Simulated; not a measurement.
# ZrSiTe: computed properties

All numbers below come from DFT PBE+D3(BJ), scalar-relativistic, plane waves, PAW.

Cutoff 420 eV; k points 10×10×4 on the computed 6-atom cell (Γ-centred); Gaussian smearing, width 0.10 eV; no spin polarisation.

The structure is relaxed at this level of theory with its symmetry kept. Whether it is the stable form of this composition wasn't checked.

```
Zr Si Te
1.0
     3.68871    0.00000    0.00000
     0.00000    3.68871    0.00000
     0.00000    0.00000    9.14229
Zr Si Te
2 2 2
Direct
  0.00000 0.50000 0.23018
  0.50000 0.00000 0.76982
  0.00000 0.00000 0.00000
  0.50000 0.50000 0.00000
  0.00000 0.50000 0.63257
  0.50000 0.00000 0.36743
```

Density of states at the Fermi level?

0.04 states/eV per cell (so small that it hangs on the mesh: a semimetal, or crossings between mesh points).

Löwdin character within 0.5 eV of the Fermi level?

Zr 4d 51 %, Te 5p 21 %, Si 3p 19 %.

Bulk modulus?

63 GPa.

Its pressure derivative?

8.6.

Bader charges (e)?

Zr (2 in the cell) 1.43, Si (2 in the cell) -0.59, Te (2 in the cell) -0.83.

Spin-orbit coupling is left out, which matters for the bands of heavy elements.

Cost: 8 runs of about 17 core-minutes in all, on Intel Xeon Platinum 8259CL (Skylake/Cascade Lake) (shared hosts).